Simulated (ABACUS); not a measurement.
Runs of ABACUS 3.10.1 on I. It takes space group Fmmm (No. 69, orthorhombic). Conventional cell: a = 4.384 Å, b = 4.731 Å, c = 7.820 Å, α = 90.00°, β = 90.00°, γ = 90.00°. Around I (site symmetry mmm) lie 4 I at 3.23 Å. 

```tsv
level	pressure (GPa)	relaxed volume (Å³/atom)
PBE	0.0	(b)
PW91	0.0	(a)
RPBE	0.0	56.63
PBEsol	0.0	38.78
LDA	0.0	36.84
```

Alike in all rows: task relaxation of cell and atoms; potentials or basis PseudoDojo NC SR 0.4.1 PBE standard, DZP LCAO (the cutoffs set its grid); no spin polarisation; cell relaxed; k mesh 6 × 6 × 6; cutoff (eV) 1361; smearing fermi-dirac 0.05 eV.

Task: Fill in the values left out.

Result: (a) 46.38; (b) 46.62.

Caveats: the atomic orbitals were generated for these runs and aren't a published set; the basis of atomic orbitals isn't converged, which shifts pressures, moduli and gaps; the potentials were made for another functional, which shifts forces and pressure (some runs); the volume moved by over 15 % (some runs).

Wall-clock times: PBEsol cell relaxation, 20 s; RPBE cell relaxation, 22 s; LDA cell relaxation, 25 s; PBE cell relaxation, 59 s; PW91 cell relaxation, 62 s. They ran on 4 MPI ranks of Intel Xeon Platinum 8375C (Ice Lake). Each time covers all that its run computed. The hosts were shared with other jobs.
